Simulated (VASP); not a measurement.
Runs of VASP 6.6.1 on CaAlSiH. The structure is trigonal, space group P3m1 (No. 156). Conventional cell: a = 4.171 Å, b = 4.171 Å, c = 4.729 Å, α = 90.00°, β = 90.00°, γ = 120.00°. Ca (site symmetry 3m) is surrounded by 3 H at 2.44 Å. Al (site symmetry 3m) is surrounded by 1 H at 1.77 Å. Si (site symmetry 3m) has 3 Al at 2.46 Å as nearest neighbours. Around H (site symmetry 3m) lie 1 Al at 1.77 Å. The cell comes from a database or a generator and needn't be the stable form of this composition.

```tsv
cell	gap on the mesh (eV)	pressure (GPa)	largest force (eV/Å)
P3m1, 17.81 Å³/atom	0.47	(b)	0.06
P3m1, 17.11 Å³/atom	0.47	1.4	0.05
P3m1, 17.46 Å³/atom	0.47	(a)	0.02
P3m1, 18.51 Å³/atom	0.47	-3.3	0.16
```

Alike in all rows: task single point; level PBE; potentials or basis VASP PAW PBE potentials, release 64 (Ca_sv, Al, Si, H); no spin polarisation; k mesh 5 × 5 × 4; cutoff (eV) 520; smearing fermi-dirac 0.1 eV.

**Question.** Estimate the missing entries.

**Answer.** (a) 0.0; (b) -1.2.

Caveats: an odd mesh through Γ misses points on the zone boundary, where band edges often lie.

Cost: 4 timed runs behind this (PBE single point; inputs of 4 atoms) took 8.3 to 19 s of wall time each, on one MPI rank of Intel Xeon 6975P-C (Granite Rapids). Launch command: `mpirun -np 1 vasp_std > vasp.out`. The hosts were shared with other jobs, which can slow a run.
